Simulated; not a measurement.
Input and command of a plane-wave DFT calculation:

```yaml
crystal:
  lattice:
    - [-4.1532821655, 0.0, 0.0]
    - [0.0, 4.1532821655, 5.9223026311]
    - [0.0, 4.1532821655, -5.9223026311]
  atoms:
    - { symbol: In, position: [1.0, 0.25, 0.75] }
    - { symbol: In, position: [1.0, 0.75, 0.25] }
    - { symbol: Ga, position: [0.5, 0.75, 0.75] }
    - { symbol: Ga, position: [0.5, 0.25, 0.25] }
    - { symbol: As, position: [0.5, 0.3849435587, 0.6150564413] }
    - { symbol: As, position: [0.5, 0.8849435587, 0.1150564413] }
    - { symbol: As, position: [1.0, 0.3650564413, 0.1349435587] }
    - { symbol: As, position: [1.0, 0.8650564413, 0.6349435587] }
basis:
  ecutwfc: 500
kpoints:
  mp_grid: { grid: [8, 6, 6] }
hamiltonian:
  xc: r2scan
scf:
  occupations: { method: gaussian, width: 0.03 }
output:
  forces: true
  stress: true
  eigenvalues: true
```

```bash
dft run input.yaml --threads 1 --pin off --max-ram 2560MiB --backend cpu --events-out ev --progress --plain --runs-dir out
```

Processor: Intel(R) Xeon(R) Platinum 8259CL CPU @ 2.50GHz (Skylake/Cascade Lake), 1 thread, on a host shared with other jobs.

Task: How long does it run, and how much memory does it take?

Result: About 2.5 min on 1 thread of Intel(R) Xeon(R) Platinum 8259CL CPU @ 2.50GHz (Skylake/Cascade Lake), on a shared host, peak memory 1.3 GiB. It solves 68 bands at 65 k points (the mesh reduced by the symmetry that the task leaves, which can be less than the crystal's) with about 5177 plane waves, in 8 SCF iterations.
